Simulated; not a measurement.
Method: DFT PBE, scalar-relativistic, plane waves, PAW. Settings: cutoff 420 eV, Γ-centred meshes spaced at most about 0.3 Å⁻¹, and about 0.25 Å⁻¹ or finer for metals (2π included), Gaussian smearing. No spin polarisation.

These are static total energies at zero pressure.

Two relaxed structures of Li3As:

A.

```cif
data_structure
_symmetry_space_group_name_H-M 'Pm-3m'
_symmetry_Int_Tables_number 221
_cell_length_a 3.9503
_cell_length_b 3.9503
_cell_length_c 3.9503
_cell_angle_alpha 90.000
_cell_angle_beta 90.000
_cell_angle_gamma 90.000
_cell_volume 61.65
loop_
_atom_site_label
_atom_site_type_symbol
_atom_site_symmetry_multiplicity
_atom_site_Wyckoff_symbol
_atom_site_fract_x
_atom_site_fract_y
_atom_site_fract_z
_atom_site_occupancy
Li1 Li 3 c 0.00000 0.50000 0.50000 1
As1 As 1 a 0.00000 0.00000 0.00000 1
```

B.

```cif
data_structure
_symmetry_space_group_name_H-M 'Fm-3m'
_symmetry_Int_Tables_number 225
_cell_length_a 6.1314
_cell_length_b 6.1314
_cell_length_c 6.1314
_cell_angle_alpha 90.000
_cell_angle_beta 90.000
_cell_angle_gamma 90.000
_cell_volume 230.51
loop_
_atom_site_label
_atom_site_type_symbol
_atom_site_symmetry_multiplicity
_atom_site_Wyckoff_symbol
_atom_site_fract_x
_atom_site_fract_y
_atom_site_fract_z
_atom_site_occupancy
Li1 Li 4 b 0.50000 0.00000 0.00000 1
Li2 Li 8 c 0.25000 0.75000 0.75000 1
As1 As 4 a 0.00000 0.00000 0.00000 1
```

Question: Which would you expect to be lower, and how large is the difference?

Answer: B is lower, by 227 meV/atom. A has the Cu3Au (L1_2) type, space group Pm-3m (No. 221), 15.4 Å³/atom and no gap on its mesh; B has the BiF3 (D0_3) type, space group Fm-3m (No. 225), 14.4 Å³/atom and a gap of 1.17 eV. Counting Li atoms around As (those within 1.25 times the shortest such distance or 1.15 times the sum of covalent radii, 1.27 where that leaves under three; a plus sign parts nearer from farther groups), A has As 12 and B has As 8+6. The denser one is the lower, and pressure would at first widen the difference. In A, Li has 4 As at 2.79 Å and 8 Li at 2.79 Å; As has 12 Li at 2.79 Å. In B, around Li on a site of symmetry m-3m lie 8 Li at 2.65 Å and 6 As at 3.07 Å; around Li on a site of symmetry -43m lie 4 As at 2.65 Å, 4 Li at 2.65 Å and 6 Li at 3.07 Å; As has 8 Li at 2.65 Å and 6 Li at 3.07 Å. Both come from invented guesses. The lowest form computed isn't among them: it has the Na3As type, space group P6_3/mmc (No. 194), 16.1 Å³/atom, is reached from a cell as deposited in COD and lies 23 meV/atom below the best shown.

Kohn–Sham gaps at this level usually fall short of measured ones. The zero gap of Pm-3m may come from the functional, which often closes small gaps. Cells relaxed within their symmetry can be saddle points. Some candidate types were left out of the draw beforehand, so a known form may be missing.
